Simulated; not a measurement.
WO3 and a variant

Base: a Materials Project structure (computed, not necessarily an observed phase) whose atoms were relaxed with PBE, the cell held.

```
CELL_PARAMETERS angstrom
5.23658 0.00000 0.00000
0.00000 5.23658 0.00000
0.00000 0.00000 7.89916
ATOMIC_POSITIONS crystal
W 0.00000 0.50000 0.21609
W 0.00000 0.50000 0.71609
W 0.50000 0.00000 0.28391
W 0.50000 0.00000 0.78391
O 0.29825 0.29825 0.75000
O 0.79825 0.79825 0.25000
O 0.29825 0.70175 0.25000
O 0.20175 0.20175 0.25000
O 0.79825 0.20175 0.75000
O 0.70175 0.70175 0.75000
O 0.20175 0.79825 0.75000
O 0.70175 0.29825 0.25000
O 0.00000 0.50000 0.99378
O 0.50000 0.00000 0.50622
O 0.00000 0.50000 0.49378
O 0.50000 0.00000 0.00622
```

Sites (sets of like atoms) are named by element and the number of their first atom in this list.

Computed with an electronic-structure code: DFT, PBE, plane waves and PAW, scalar-relativistic, 420 eV cutoff, Γ-centred 4×4×3 k-points, Fermi–Dirac smearing 0.02 eV.

Gradients in 10²¹ V/m²:

```
site         atoms  V_zz base  η base  V_zz variant  η variant
  W1             1      17.51    0.00          23.2       0.00
  W2             2      17.51    0.00         14.65       0.00
  W3             3      17.51    0.00         18.32       0.00
  W4             4      17.51    0.00         17.49       0.00
  O5  5, 9, 10, 11       4.57    0.47          4.54       0.45
  O6   6, 7, 8, 12       4.57    0.47          4.06       0.38
 O13            13       1.71    0.00          3.25       0.00
 O14            14       1.71    0.00          1.62       0.00
 O15            15       1.71    0.00          2.34       0.00
 O16            16       1.71    0.00          1.70       0.00
```

**Question.** Which change was made?
A. atom 1 (W) moved by 0.10 Å along (0.000, 0.000, 0.100) Å
B. z stretched by 4 %, ions at fixed fractional positions
C. volume scaled by 0.98, ions at fixed fractional positions
D. x stretched by 2 %, ions at fixed fractional positions

**Answer.** A. It leaves 10 symmetry-distinct sites where the base has 3, which no other option does. The largest change of V_zz is on W1, from 17.51 to 23.2. In per cent, |V_zz| changes by -16 to +32 on W, -11 to +90 on O (all sites that start above 0.5).

Without spin–orbit coupling the gradients at and beside W can be off by some per cent, at some sites by more.
For the variant: The atoms aren't relaxed after the move (largest force 4.0 eV/Å).

Timing: 5 timed runs behind this (inputs of 16 atoms) took 32 to 72 s of wall time each (median 48 s), on one thread of Arm Neoverse N1. Launch command: `dft run input.yaml --threads 1 --pin off --max-ram 3072MiB --backend cpu --events-out ev --progress --plain --runs-dir out`. The hosts were shared with other jobs. The program was a development build.
